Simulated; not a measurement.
Structures of V3Ir: which is lowest?

Plane-wave DFT with scalar-relativistic PAW potentials, cutoff 420 eV, Γ-centred meshes chosen by cell and gap, Gaussian smearing with energies taken to zero width. Every cell was relaxed (cell and atoms) in a run of its own, within the symmetry of its start. Functional: PBE.

Relaxed structures (starts from databases or built by putting these elements on another compound's sites):
A. Pm-3n, 8 atoms in the computed cell, a = 4.782 Å; sites (symmetry × multiplicity) V -4m.2 × 6, Ir m-3. × 2; start: database
B. Fm-3m, 4 atoms in the computed cell, a = 6.001 Å; sites (symmetry × multiplicity) V -43m × 8 + m-3m × 4, Ir m-3m × 4; start: built
C. Pm-3m, 4 atoms in the computed cell, a = 3.812 Å; sites (symmetry × multiplicity) V 4/mm.m × 3, Ir m-3m × 1; start: built

Task: Rank them by energy. Could pressure change the order?

Result:
| structure | group | E − E(lowest) (meV/atom) | V (Å³/atom) | gap on mesh (eV) |
| --- | --- | --- | --- | --- |
| A | Pm-3n | 0.0 | 13.67 | 0.00 |
| B | Fm-3m | 90 | 13.51 | 0.00 |
| C | Pm-3m | 313 | 13.85 | 0.00 |

A is lowest, 90 meV/atom under B. The two lowest differ in volume by under 3 %, too little for a first-order estimate of what pressure does to that pair (other pairs aren't weighed here); with rigid cells even 3 % in favour of the higher one would need about 35 GPa. Other structures may lie lower than all of these, and vibrations aren't counted.

Spin-orbit coupling is left out, which matters for the bands of heavy elements.

Cost: 3 timed runs behind this (PBE cell relaxation; inputs of 4 to 8 atoms) took 30 to 64 s of wall time each, on one thread of Arm Neoverse V2. Launch command: `dft run input.yaml --threads 1 --pin off --max-ram 2560MiB --backend cpu --events-out ev --progress --plain --runs-dir out`. The hosts were shared, and the program was a development build.
